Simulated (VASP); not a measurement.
Set up this calculation in VASP 6.6.1, as the native input.

| Item | Value |
| --- | --- |
| Task | relaxation of cell and atoms |
| Functional | PBE |
| Dispersion | MBD-FI |
| Potentials or basis | VASP PAW PBE potentials, release 64 (Rb_sv, Cl) |
| Cutoff | 600 eV |
| k mesh | 7 × 7 × 7 |
| Occupations | fermi-dirac, width 0.05 eV |
| Spin | no spin polarisation |
| Further INCAR settings | ALGO = Normal; EDIFF = 1e-06; IBRION = 2; EDIFFG = -0.01; NSW = 40; ISIF = 3 |

The structure of RbCl lies in POSCAR:

```
RbCl
1.0
    3.9359705100      0.0000000000      0.0000000000
    0.0000000000      3.9359705100      0.0000000000
    0.0000000000      0.0000000000      3.9359705100
Rb Cl
1 1
Direct
    0.0000000000      0.0000000000      0.0000000000
    0.5000000000      0.5000000000      0.5000000000
```

Measurements of this composition are mostly on another form, of space group No. 225.

One way to write it, as run:

INCAR

```
PREC = Accurate ; ENCUT = 600
EDIFF = 1E-6 ; ISMEAR = -1
SIGMA = 0.05 ; LREAL = F
LASPH = T ; NELM = 100
ALGO = Normal ; ISIF = 3
LWAVE = F ; LCHARG = F
GGA = PE ; IVDW = 263
IBRION = 2 ; NSW = 40
EDIFFG = -0.01
```

KPOINTS

```
regular mesh
0
Gamma
  7 7 7
```

Potentials or basis: VASP PAW PBE potentials, release 64 (Rb_sv, Cl).

The run is started by

```console
$ cat potpaw_PBE.64/Rb_sv/POTCAR potpaw_PBE.64/Cl/POTCAR > POTCAR
$ mpirun -np 1 vasp_std > vasp.out
```

Results of the run:

The relaxed volume is 29.91 Å³/atom. The relaxed cell is a = 3.911 Å, b = 3.911 Å, c = 3.911 Å, α = 90.00°, β = 90.00°, γ = 90.00°. The space group after relaxing (to 0.05 Å) is Pm-3m (No. 221), the energy gained by relaxing is 0.4 meV/atom and the ionic steps are 3. The pressure after relaxing is 0.0 GPa, the band gap on the k mesh is 5.08 eV, indirect (least direct gap 5.15 eV) and the hirshfeld charges are Rb +0.26; Cl -0.26 e. The dispersion energy per atom is -0.185 eV.

Caveat: an odd mesh through Γ misses points on the zone boundary, where band edges often lie.

Run time: 65 s on 1 thread of AMD EPYC 9R45 (Zen 5), with other jobs on the host, peak memory 0.16 GiB.
